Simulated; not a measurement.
All numbers below come from DFT PBE, scalar-relativistic, plane waves, PAW. Settings: cutoff 420 eV, Γ-centred meshes no coarser than 0.19 Å⁻¹ for metals and 0.3 Å⁻¹ for insulators (2π included), Gaussian smearing.

Temperature and zero-point effects are left out. Larger cells and other orderings weren't all tried, so the list isn't exhaustive. For metals, differences of a few meV/atom aren't resolved. No run is spin-polarised.

4 distinct structures were compared, and only named types are asked about.

**Question.** Which is lower for K₂S, the anti-fluorite or the anti-anatase structure, and by how much?

**Answer.** The anti-fluorite structure, by 102 meV/atom. It takes 34.6 Å³/atom against 47.5.

**Question.** Which is lower for K₂S, the anti-rutile or the anti-anatase structure, and by how much?

**Answer.** The anti-rutile structure, by 19 meV/atom. It takes 41.5 Å³/atom against 47.5.

**Question.** Which is lower for K₂S, the anti-rutile or the anti-fluorite structure, and by how much?

**Answer.** The anti-fluorite structure, by 83 meV/atom. It takes 34.6 Å³/atom against 41.5.

Run times: 10 of the runs behind this (PBE cell relaxation; inputs of 3 to 32 atoms) needed 0.99 s to 3.7 min of wall time each (median 36 s), on 1 to 4 threads of various AMD EPYC, Arm Neoverse and Intel Xeon processors (where recorded). Some hosts were shared, so the times are rough. The program was a development build.
